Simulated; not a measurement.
A relaxation computed with an electronic-structure code, from input to last step.

```yaml
crystal:
  lattice:
    - [2.8790221266, 0.0, 0.0]
    - [-1.4395110633, 2.4933062997, 0.0]
    - [0.0, 0.0, 2.7707015194]
  atoms:
    - { symbol: Mn, position: [0.0, 0.0, 0.0], spin: 1.89 }
    - { symbol: B, position: [0.3333333333, 0.6666666667, 0.5] }
    - { symbol: B, position: [0.6666666667, 0.3333333333, 0.5] }
basis:
  ecutwfc: 420
kpoints:
  mp_grid: { grid: [18, 18, 14] }
hamiltonian:
  xc: pbe
scf:
  occupations: { method: gaussian, width: 0.1 }
output:
  forces: true
  stress: true
  eigenvalues: true
  populations: true
magnetization:
  spin_polarized: true
relax:
  adjacent_minimum: "off"
  f_tol: 0.01
  max_steps: 30
  cell: { stress_tol: 0.1, fix: [volume] }
```

```bash
dft run input.yaml --threads 1 --pin off --max-ram 2560MiB --backend cpu --events-out ev --progress --plain --runs-dir out
```

Theory: DFT PBE, scalar-relativistic, plane waves, PAW.

The volume is held at 0.88 times that of the relaxed cell.

Of 4 frames 3 are shown, positions in Å and forces in eV/Å; the SCF threshold varies from step to step. Steps run on the plane waves of an earlier cell, with a Pulay correction in the pressure. The basis is chosen afresh for the last frame, the zero of the energies, and at times for earlier ones too; energy and pressure step there, also at an unchanged geometry.

```xyz
3
Lattice="2.8790 0.0000 0.0000 -1.4395 2.4933 0.0000 0.0000 0.0000 2.7707" Properties=species:S:1:pos:R:3:forces:R:3 pbc="T T T" step=1 free_energy_over_end_meV_per_atom=0.36 pressure_GPa=43.68
Mn    0.0000    0.0000    0.0000    0.0000    0.0000    0.0000
B     0.0000    1.6622    1.3854    0.0000    0.0000    0.0000
B     1.4395    0.8311    1.3854    0.0000    0.0000    0.0000
3
Lattice="2.8831 0.0000 0.0000 -1.4415 2.4968 0.0000 0.0000 0.0000 2.7629" Properties=species:S:1:pos:R:3:forces:R:3 pbc="T T T" step=2 free_energy_over_end_meV_per_atom=0.08 pressure_GPa=43.40
Mn    0.0000    0.0000    0.0000    0.0000    0.0000    0.0000
B     0.0000    1.6645    1.3815    0.0000    0.0000    0.0000
B     1.4415    0.8323    1.3815    0.0000    0.0000    0.0000
3
Lattice="2.8863 0.0000 0.0000 -1.4432 2.4996 0.0000 0.0000 0.0000 2.7567" Properties=species:S:1:pos:R:3:forces:R:3 pbc="T T T" step=4 free_energy_over_end_meV_per_atom=0.00 pressure_GPa=43.18
Mn    0.0000    0.0000    0.0000    0.0000    0.0000    0.0000
B     0.0000    1.6664    1.3784    0.0000    0.0000    0.0000
B     1.4432    0.8332    1.3784    0.0000    0.0000    0.0000
```

Time: 47 s on 1 thread of Arm Neoverse V2, on a shared host, peak memory 0.45 GiB.

Only parallel moments were tried here.